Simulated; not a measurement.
ZnS: an alloy series on one sublattice

ZnS, P6_3mc, a = 3.807 Å, c = 6.245 Å. The compound has several low-lying forms, and this is one of them. The program: r2SCAN, PAW, 500 eV, Γ-centred 8×4×4 mesh on 8 atoms, Gaussian smearing 0.02 eV; no spin polarisation. Cd replaces Zn on a share x of its sites in ordered cells of 8 atoms, relaxed within their symmetry; both ends keep this structure, and each row is the lowest of the orders tried at that x (1 to 2). The mixing energy is per mixed site over the two ends.

```
    x mixing energy (meV/site) V (Å³/atom)
0.000                       0.0       19.590
0.250                      36.5       20.932
0.500                      38.8       22.290
0.750                         ?            ?
1.000                       0.0       25.390
```

Fit the regular-solution form ΔH = Ω x(1 − x), and V = the straight line between the end volumes + b x(1 − x), to the other rows and predict the missing row.

With w = x(1 − x): x = 0.250, w = 0.1875, ΔH/w = 195, excess volume -0.108; x = 0.500, w = 0.2500, ΔH/w = 155, excess volume -0.200. Least squares through zero (Σ w·y / Σ w²) gives Ω = 169.4 meV and b = -0.7194 Å³. At face value a random solution would unmix below Ω/2k_B = 980 K. The orders tried at one x differ by up to 30 meV/site, and taking the lowest tends to put Ω under a random alloy's. At x = 0.750, w = 0.1875: ΔH = 31.8 meV/site and V = 23.805 Å³/atom (computed 23.826). The run gave 31.3 meV/site, so the fit is 0.5 meV/site too high, within the rms miss on the fitted rows (4.2 meV/site): the form describes this series only roughly.

The computed energies at x = 0.250 and 0.750 differ by 5.2 meV/site, though both cells hold the same order with the two species exchanged: a skew, which a form symmetric in x can't hold.

Cost: 6 runs of about 19 core-minutes in all, on Intel Xeon 6975P-C (Granite Rapids) (shared hosts).